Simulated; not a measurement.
Crystal: WC (Qusongite).

```
W C
1.0
     2.90650    0.00000    0.00000
    -1.45325    2.51710    0.00000
     0.00000    0.00000    2.83660
W C
1 1
Direct
  0.00000 0.00000 0.00000
  0.66667 0.33333 0.50000
```

Base run:

```yaml
Program: an electronic-structure code
Functional: RPBE
Potentials_or_basis: all-electron LAPW, scalar-relativistic
Cutoff: 334 eV
Density_cutoff: 1338 eV
Basis_error_allowed: 0.001 eV/atom
k_mesh: 10 × 10 × 9
Occupations: fermi-dirac, width 0.05 eV
Spin: no spin polarisation
```

Its results: pressure 10.1 GPa.

**Question.** After a change of settings the same cell gave: pressure 1.5 GPa. Which change was it?
A. functional from RPBE to PBEsol; potentials or basis from all-electron LAPW, scalar-relativistic to all-electron LAPW, non-relativistic
B. functional from RPBE to r2SCAN
C. functional from RPBE to LDA
D. functional from RPBE to PBEsol; hubbard terms from none to W d U = 8 eV

**Answer.** B.

Not every run made on this cell is shown here.

Time and hardware: 15 timed runs behind this (inputs of 2 atoms) took 9.1 to 62 s of wall time each (median 25 s), on one thread of various AMD EPYC, Arm Neoverse and Intel Xeon processors. The hosts were shared with other jobs. The program was a development build.
